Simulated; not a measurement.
InSe: the effect of target pressure

The system is InSe.

```xyz
4
Lattice="2.0000 1.1547 8.4400 -2.0000 1.1547 8.4400 0.0000 -2.3094 8.4400" Properties=species:S:1:pos:R:3 pbc="T T T"
In    0.0000    0.0000   22.4994
In    0.0000    0.0000    0.0000
Se    0.0000    0.0000    4.3525
Se    0.0000    0.0000    9.7102
```

Alike in all runs:

```yaml
Program: an electronic-structure code
Task: relaxation of cell and atoms
Functional: PBEsol
Potentials_or_basis: built-in PAW
Cutoff: "420 eV (not typed: the program's choice for these potentials)"
k_mesh: 8 × 8 × 8
Occupations: fermi-dirac, width 0.05 eV
Spin: no spin polarisation
```

Each run relaxes the cell or the atoms first.

One run gave: relaxed volume 23.80 Å³/atom; gap on the mesh 0.69 eV. Which target pressure did it use?
A. 2 GPa
B. 20 GPa
C. 5 GPa
D. 10 GPa
E. 30 GPa

D.

| target pressure | relaxed volume (Å³/atom) | gap on the mesh (eV) |
| --- | --- | --- |
| 0 GPa | 29.33 | 0.37 |
| 2 GPa | 27.27 | 0.35 |
| 5 GPa | 25.62 | 0.58 |
| 10 GPa | 23.80 | 0.69 |
| 20 GPa | 21.44 | 0.36 |
| 30 GPa | 19.81 | 0.02 |

Caveats: the plane-wave basis is chosen anew once the cell has moved, so the energies of steps on either side of that aren't comparable; spin-orbit coupling is left out, which moves the levels of the heavy elements; the PAW data sets come from PBE, with cores solved anew for the run's functional, which leaves a small shift of forces and pressure; the volume moved by over 15 % (some runs).

A k mesh can miss the band edges.

Run times: 6 timed runs behind this (PBEsol cell relaxation; inputs of 4 atoms) took 1.7 to 2.5 min of wall time each (median 2.2 min), on 2 threads of AMD EPYC 7R43 (Zen 3). Launch command: `dft run input.yaml --threads 2 --pin off --max-ram 5632MiB --backend cpu --events-out ev --progress --plain --runs-dir out`. The hosts were shared, so the times are rough. The program was a development build.
